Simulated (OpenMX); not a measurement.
# InRh in OpenMX: the effect of dispersion

The system is InRh.

```xyz
2
Lattice="3.1960 0.0000 0.0000 0.0000 3.1960 0.0000 0.0000 0.0000 3.1960" Properties=species:S:1:pos:R:3 pbc="T T T"
In    1.5980    1.5980    1.5980
Rh    0.0000    0.0000    0.0000
```

Alike in all runs:

```yaml
Program: OpenMX 3.8.5
Task: single point
Functional: PBE
Potentials_or_basis: OpenMX 2013 PBE set, In7.0-s3p2d2, Rh7.0-s3p2d2, grid cutoff 500 Ry
k_mesh: 7 × 7 × 7
Occupations: fermi-dirac, width 0.05 eV
Spin: no spin polarisation
```

| dispersion | pressure (GPa) |
| --- | --- |
| none | 11.1 |
| D3 | ? |
| D3(BJ) | 5.4 |
| D4 | 5.1 |

Problem. What does the run with dispersion D3 give?

Solution. Pressure 6.0 GPa.

Caveats: the basis of atomic orbitals isn't converged, which shifts pressures, moduli and gaps; pairwise dispersion overbinds metals, which lowers pressure and volume (some runs).

Run times: 4 timed runs behind this (inputs of 2 atoms) took 3 to 3.2 min of wall time each, on one thread of Intel Xeon 6975P-C (Granite Rapids). The hosts were shared with other jobs, which can slow a run.
